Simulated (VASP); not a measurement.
Set up this calculation in VASP 6.6.1, as the native input.

```yaml
Task: relaxation of cell and atoms
Functional: LDA
Potentials_or_basis: VASP PAW LDA potentials, release 64 (Sb, Zn, Ca_sv)
Cutoff: 600 eV
k_mesh: 5 × 5 × 3
Occupations: fermi-dirac, width 0.05 eV
Spin: no spin polarisation
Further_INCAR_settings: ALGO = Fast; EDIFF = 1e-07; IBRION = 2; EDIFFG = -0.005; NSW = 40; ISIF = 3
```

The structure of CaZn2Sb2 lies in POSCAR:

```
CaZn2Sb2
1.0
    4.4410000000      0.0000000000      0.0000000000
   -2.2205000000      3.8460188182      0.0000000000
    0.0000000000      0.0000000000      7.4640000000
Sb Zn Ca
2 2 1
Direct
    0.6666666667      0.3333333333      0.7429000000
    0.3333333333      0.6666666667      0.2571000000
    0.6666666667      0.3333333333      0.3693000000
    0.3333333333      0.6666666667      0.6307000000
    0.0000000000      0.0000000000      0.0000000000
```

One way to write it, as run:

INCAR

```
SYSTEM = CaZn2Sb2
PREC = Accurate ; ENCUT = 600
EDIFF = 1E-7 ; ISMEAR = -1
SIGMA = 0.05 ; LREAL = .FALSE.
LASPH = .TRUE. ; NELM = 100
ALGO = Fast ; ISIF = 3
LWAVE = .FALSE. ; LCHARG = .FALSE.
IBRION = 2 ; NSW = 40
EDIFFG = -0.005 ; PSTRESS = 0
```

KPOINTS

```
Automatic mesh
0
G
  5 5 3
  0 0 0
```

Potentials or basis: VASP PAW LDA potentials, release 64 (Sb, Zn, Ca_sv).

Launch:

```bash
$ cat potpaw_LDA.64/Sb/POTCAR potpaw_LDA.64/Zn/POTCAR potpaw_LDA.64/Ca_sv/POTCAR > POTCAR
$ mpirun -np 1 vasp_std > vasp.out
```

It gave:

```json
{"Relaxed volume": "23.95 Å³/atom", "Relaxed cell": "a = 4.392 Å, b = 4.392 Å, c = 7.170 Å, α = 90.00°, β = 90.00°, γ = 120.00°", "Space group after relaxing (to 0.05 Å)": "P-3m1 (No. 164)", "Energy gained by relaxing": "17.2 meV/atom", "Ionic steps": "19", "Pressure after relaxing": "0.0 GPa", "Largest force after relaxing": "0.005 eV/Å", "Band gap on the k mesh": "none (metal or under the smearing width)"}
```

Run time: 15 min on 1 thread of Intel(R) Xeon(R) Platinum 8375C CPU @ 2.90GHz (Ice Lake), with other jobs on the host, peak memory 0.25 GiB.
